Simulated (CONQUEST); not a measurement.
Something may be wrong with this CONQUEST 1.3 calculation of ZrOs.

File Conquest_input:

```
IO.Title ZrOs
IO.Coordinates coords.dat
IO.FractionalAtomicCoords F
IO.Iprint 2
IO.Iprint_init 1
General.NumberOfSpecies 2
General.PseudopotentialType hamann
AtomMove.TypeOfRun static
AtomMove.FullStress T
Grid.GridCutoff 8
DM.SolutionMethod diagon
Diag.MPMesh T
Diag.GammaCentred T
Diag.MPMeshX 4
Diag.MPMeshY 4
Diag.MPMeshZ 4
Diag.kT 0.00183747
minE.SCTolerance 1e-6
Diag.SmearingType 1
Diag.MPOrder 2
SC.MaxIters 80
IO.AtomChargeOutput T
%block ChemicalSpeciesLabel
1 190.200 Os
2 91.220 Zr
%endblock
```

Contents of coords.dat:

```
    6.1661763447     0.0000000000     0.0000000000
    0.0000000000     6.1661763447     0.0000000000
    0.0000000000     0.0000000000     6.1661763447
2
  0.0000000000   0.0000000000   0.0000000000 1 T T T
  3.0830881723   3.0830881723   3.0830881723 2 T T T
```

Potentials or basis: PseudoDojo NC LDA, DZP, grid cutoff 8 Ha.

Launch:

```bash
$ Conquest
```

Output:

```text
Simulation cell dimensions:     6.1662 a0 x     6.1662 a0 x     6.1662 a0

      Atomic coordinates (a0)
         Atom         X         Y         Z  Species
            1    0.0000    0.0000    0.0000        1
            2    3.0831    3.0831    3.0831        2

         Monkhorst-Pack mesh:   4 x   4 x   4 gamma-centred
        This calculation includes non-local pseudopotentials,
         with a maximum core radius of      8.21534024

    Job title: ZrOs
    Job to be run: static calculation

    Ground state search:
      Support functions represented with PAO basis
      1:1 PAO to SF mapping
      Non-spin-polarised electrons
      Solving for the K matrix using diagonalisation
      Using order  2 Methfessel-Paxton smearing

    Integration grid size:      8 x    8 x    8

    Integration grid spacing:  0.771 a0 x 0.771 a0 x 0.771 a0

    Number of species:  2
[... 93 lines left out ...]
          DFT Total Energy                 :      -154.521906361373937 Ha
          Total number of electrons        :        28.490542249712277
    PulayMixSC: Pulay iteration    11 residual:              0.87051E-06
    PulayMixSC: Reached SCF tolerance of  0.87051E-06 after     11 iterations
      | Number of electrons      =        28.490542
[... 1 line left out ...]
      |  screened ion-ion energy =      -110.099463277250507 Ha
      |  Ha correction           =        -0.671604994174192 Ha
      |  XC correction           =        -8.037729042223566 Ha
      | GS Energy with kT -> 0   =      -154.522029572894070 Ha
      | Free Energy as E-TS      =      -154.522070642056178 Ha
      |* Harris-Foulkes energy   =      -154.521906365407688 Ha
      |* DFT total energy        =      -154.521906361373937 Ha
      |  estimated accuracy      =        -0.000000004033751 Ha

    force: Forces on atoms (Ha/a0)
    force:  Atom   X              Y              Z
    force:     1  -0.0000000000  -0.0000000000  -0.0000000000
    force:     2   0.0000000005   0.0000000005   0.0000000003

    force: Maximum force :        0.00000000(Ha/a0) on atom         2 in y direction
    force: Force Residual:        0.00000000 Ha/a0
    force: Total stress:       -408.42169191     0.02546126     0.02546126 GPa
                             0.02546126  -408.42169191     0.02546126
                             0.02546126     0.02546126  -408.42169191
    force: Average pressure:    408.42169191 GPa

    force: Finished force
    get_E_and_F: Change in energy during last step of electronic optimisation: -0.35276E-06

    BIBLIOGRAPHY: Please consider citing the following references in the conquest.bib file

    CONQUEST:         Bowler2002pt, Miyazaki2004, Nakata2020
    Basis:            Bowler2019
    DM:               Bowler:2006xr
    Pseudopotentials: Hamann2013, Bowler2019
    XC references from LibXC:
      P. A. M. Dirac.,  Math. Proc. Cambridge Philos. Soc. 26, 376 (1930)
```

Problem. What happened, and what is wrong with the input?

Solution. Self-consistency was reached. The input holds a flaw that was put in on purpose: grid cutoff far too low (Grid.GridCutoff = 8). The program doesn't stop on it, so the numbers can't be trusted though the run ends normally.

Run time: the LDA single point behind this took 17 s (wall time) on one thread of AMD EPYC 9R45 (Zen 5). The host was shared with other jobs.
